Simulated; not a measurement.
## YSb: strain energy, fitted

YSb, Fm-3m, a = 6.204 Å. The structure is a COD entry; whether it is the stable form wasn't checked. The program: PBE, PAW, 420 eV, Γ-centred 10×10×8 mesh on 4 atoms, Gaussian smearing 0.10 eV; no spin polarisation. Series: uniaxial strain along a, with b, c and atoms relaxed; x is the strain in per cent. The axes a, b, c are those of the computed cell (4.387, 4.387, 6.204 Å), along [1 1 0], [-1 1 0], [0 0 1] of the cell named above. y is the free energy over the unstrained cell, V0 = 29.853 Å³/atom.

```
x (%) y (meV/atom)
 -6.0             ?
 -4.0         11.11
 -2.0          2.74
  0.0          0.00
  2.0          2.60
  4.0         10.39
  6.0         23.14
```

Fit y = c2 x² + c3 x³ to the other rows, turn c2 into a modulus, and predict the missing energy.

Least squares on the rows shown. y = 0.67300 x² − 0.0051326 x³. In eV per unit strain² c2 is 6.730; this is Young's modulus along the axis (E = ½ Y V0 ε²): 2 × 6.730 × 160.2 / (29.853) = 72 GPa. At x = -6.0 the fit asked for gives 25.34 meV/atom. The run gave 25.24 meV/atom, so the fit is 0.10 meV/atom too high, a small miss on the scale of the series.

Wall-clock times with 4 atoms in the input, where recorded: PBE single point, 8.8 s; PBE cell relaxation (6 runs), 66 to 83 s each. They ran on one thread (processor not recorded). Each time covers all that its run computed. The program was a development build.
